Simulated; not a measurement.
**SiO2: band structure with r2SCAN**

The system is SiO2.

```
Si O
1.0
     3.97557    2.29530    2.61654
    -3.97557    2.29530    2.61654
     0.00000   -4.59060    2.61654
Si O
3 6
Direct
  0.28433 0.50000 0.71567
  0.50000 0.71567 0.28433
  0.71567 0.28433 0.50000
  0.33352 0.66648 0.00000
  0.66648 0.00000 0.33352
  0.00000 0.33352 0.66648
  0.69051 0.50000 0.30949
  0.50000 0.30949 0.69051
  0.30949 0.69051 0.50000
```

The cell comes from a database or a generator and needn't be the stable form of this composition.

- Program: an electronic-structure code
- Task: band structure
- Functional: r2SCAN
- Potentials or basis: built-in PAW
- Cutoff: 500 eV (not typed: the program's choice for these potentials)
- k mesh: 5 × 5 × 5
- Occupations: fermi-dirac, width 0.05 eV
- Spin: no spin polarisation
- Path: [["G", "P", "Z", "Q", "G", "F", "P1", "Q1", "L", "Z"]]
- Points for each segment of the path: 10

* Pressure: 0.0 GPa
* Largest force: 0.097 eV/Å
* Band gap on the k mesh: 6.36 eV, indirect (least direct gap 6.37 eV)
* Band gap along the path: 6.36 eV, indirect (least direct gap 6.37 eV)

Forces on the atoms (eV/Å):
```
Si   0.049  0.084  0.000
Si   0.049 -0.084  0.000
Si  -0.097  0.000  0.000
O   -0.006  0.000  0.000
O    0.003  0.006  0.000
O    0.003 -0.006  0.000
O    0.001  0.001  0.000
O    0.001 -0.001  0.000
O   -0.001  0.000  0.000
```

Stress tensor (GPa, compression positive):
```
-0.06  0.00  0.00
 0.00 -0.06  0.00
 0.00  0.00  0.20
```

Levels at the corners of the path, in eV from the valence-band top:
| point | band 21 | band 22 | band 23 | band 24 | band 25 | band 26 | band 27 | band 28 |
| --- | --- | --- | --- | --- | --- | --- | --- | --- |
| Γ | -0.85 | -0.36 | -0.36 | -0.02 | 6.36 | 9.90 | 10.33 | 10.50 |
| P | -0.99 | -0.93 | -0.90 | -0.61 | 9.27 | 9.82 | 10.05 | 10.74 |
| Z | -1.00 | -1.00 | -0.79 | -0.79 | 9.32 | 9.79 | 10.43 | 10.43 |
| Q | -0.99 | -0.93 | -0.73 | -0.40 | 9.19 | 9.74 | 9.78 | 10.71 |
| Γ | -0.85 | -0.36 | -0.36 | -0.02 | 6.36 | 9.90 | 10.33 | 10.50 |
| F | -0.98 | -0.82 | -0.46 | -0.17 | 8.68 | 9.42 | 9.55 | 10.03 |
| P1 | -0.99 | -0.93 | -0.90 | -0.61 | 9.27 | 9.82 | 10.05 | 10.74 |
| Q1 | -0.99 | -0.93 | -0.73 | -0.40 | 9.19 | 9.74 | 9.78 | 10.71 |
| L | -0.87 | -0.81 | -0.29 | -0.06 | 8.04 | 8.44 | 9.80 | 10.57 |
| Z | -1.00 | -1.00 | -0.79 | -0.79 | 9.32 | 9.79 | 10.43 | 10.43 |

It took 13 s on 4 threads of Intel(R) Xeon(R) Platinum 8375C CPU @ 2.90GHz (Ice Lake), on a shared host, peak memory 0.98 GiB.

Caveat: the PAW data sets come from PBE, with cores solved anew for the run's functional, which leaves a small shift of forces and pressure. r2SCAN opens gaps a little over a GGA but as a rule still falls short of measured ones.
